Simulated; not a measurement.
## Calculated 23Na nuclear quadrupole resonance for Na₄Al₃Si₃ClO₁₂

Cell: a Materials Project structure (computed, not necessarily an observed phase), atoms as given.

```xyz
23
Lattice="6.3553 -4.4945 0.0000 6.3553 4.4945 0.0000 -6.3158 0.0000 6.3605" Properties=species:S:1:pos:R:3 pbc="T T T"
Na    4.0782   -2.8861    0.0417
Na    0.0691   -1.6141    2.2576
Na    6.3257   -1.6141    4.1029
Na    2.3166   -2.8861    6.3188
Al    3.1974   -2.2301    3.1802
Al   -1.5778    0.0065    4.8077
Al    7.9726    0.0065    1.5528
Si    1.5971   -0.0082    4.7321
Si    3.1974    2.2149    3.1802
Si    4.7977   -0.0082    1.6284
Cl    6.3553   -4.4873    0.0000
O     2.6560   -3.1393    1.8083
O     4.5084   -0.5391    0.1176
O     2.6566    1.2608    4.4321
O     4.4428    3.0916    3.7536
O     6.3106    0.5561    1.8406
O     1.8317   -1.2188    3.6809
O     1.9520    3.0916    2.6069
O     0.0842    0.5561    4.5198
O     4.5631   -1.2188    2.6795
O     3.7388   -3.1393    4.5521
O     1.8864   -0.5391    6.2428
O     3.7382    1.2608    1.9284
```

Sites (sets of like atoms) are named by element and the number of their first atom in this list.

Computed with an electronic-structure code: DFT, PBE, plane waves and PAW, scalar-relativistic, 420 eV cutoff, Γ-centred 4×4×4 k-points, Fermi–Dirac smearing 0.02 eV.

23Na: I = 3/2, Q = 104.0 mb (year-2017 value). Static lattice, zero field.

Sites with a gradient: Na1 (atoms 1, 4; 3 O at 2.28–2.48 Å, 1 Cl at 2.78 Å; also 3 O at 3.05–3.16 Å); Na2 (atoms 2, 3; 3 O at 2.30–2.49 Å, 1 Cl at 2.78 Å; also 3 O at 3.04–3.15 Å).

Q: The simulated spectrum has lines at 0.675, 0.976 MHz. Sort them into the sets that belong together, and say which site each set most likely comes from.

A: For I = 3/2 there is one line, ν = (|C_Q|/2)(1 + η²/3)^½. Na1: 0.976 MHz (|C_Q| = 1.81 MHz, η = 0.71). Na2: 0.675 MHz (|C_Q| = 1.17 MHz, η = 0.98).

The sites follow from the calculation. At Na1 V_zz points along its shortest bond, to O (within 7°). Like point charges on the first shell alone (each adding as 1/d³) would put Na2 above Na1: the covalent part of each bond and the atoms beyond the first shell count as well.

Time and hardware: the run behind this (23 atoms in its input) took 2.1 min of wall time on one thread of Arm Neoverse V1. Launch command: `dft run input.yaml --threads 1 --pin off --max-ram 2560MiB --backend cpu --events-out ev --progress --plain --runs-dir out`. The host was shared, so the time is rough. The program was a development build.
